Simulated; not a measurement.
## Notes on GaHCl₂

```
Ga Cl H
1.0
     6.19414    0.00000    0.00000
     3.09707   -5.95800    0.00000
     0.60656    0.00000   -9.86632
Ga Cl H
4 8 4
Direct
  0.32971 0.73732 0.42199
  0.93297 0.73732 0.07801
  0.67029 0.26268 0.57801
  0.06703 0.26268 0.92199
  0.96452 0.77844 0.41871
  0.25704 0.77844 0.08129
  0.03548 0.22156 0.58129
  0.74296 0.22156 0.91871
  0.43754 0.63738 0.64300
  0.92508 0.63738 0.85700
  0.56246 0.36262 0.35700
  0.07492 0.36262 0.14300
  0.41800 0.88000 0.36700
  0.70200 0.88000 0.13300
  0.58200 0.12000 0.63300
  0.29800 0.12000 0.86700
```

Level: PBE, no spin polarisation; 420 eV; 5×5×3 Γ-centred mesh; fermi-dirac occupations (width 0.1 eV); the program, fixed geometry.

(1) Metal or insulator? Give the gap.

(2) What is the character of the valence top and the conduction bottom?

(3) Describe some of the short contacts.

(4) Is it stable against the elements?

Origin: a database entry at a rescaled volume. Caveats: an odd or shifted mesh can miss the band edges, so this level's true gap may be smaller; forces this large suggest misplaced atoms in the database entry; atoms or cell far from equilibrium.

Answers

(1) The gap on the k mesh is 5.16 eV; the mesh may miss the band edges, so the true gap of this level can be smaller.

(2) Within 0.7 eV of the edges, the states project mainly on Cl p (91 %) below the gap and on Ga s (32 %), Ga p (27 %) and Cl p (21 %) above it.

(3) Ga–H at 1.39 Å: least valence density 1.13 e/Å³ and ELF 0.68 there, a shared, covalent-like contact. Cl–Ga at 2.15 Å: least valence density 0.68 e/Å³ and ELF 0.43 there. These are pseudo-fields; inside the PAW spheres they differ from the all-electron ones.

(4) -0.70 eV an atom against the elements' usual phases (free molecules for gases, crystals otherwise, with no correction for O₂ or N₂), so it is bound against them; other compounds may still compete. Relaxing would lower it.

Run time: the run behind this (16 atoms in its input) needed 3.2 min (wall time) on one thread (processor not recorded). The program was a development build.
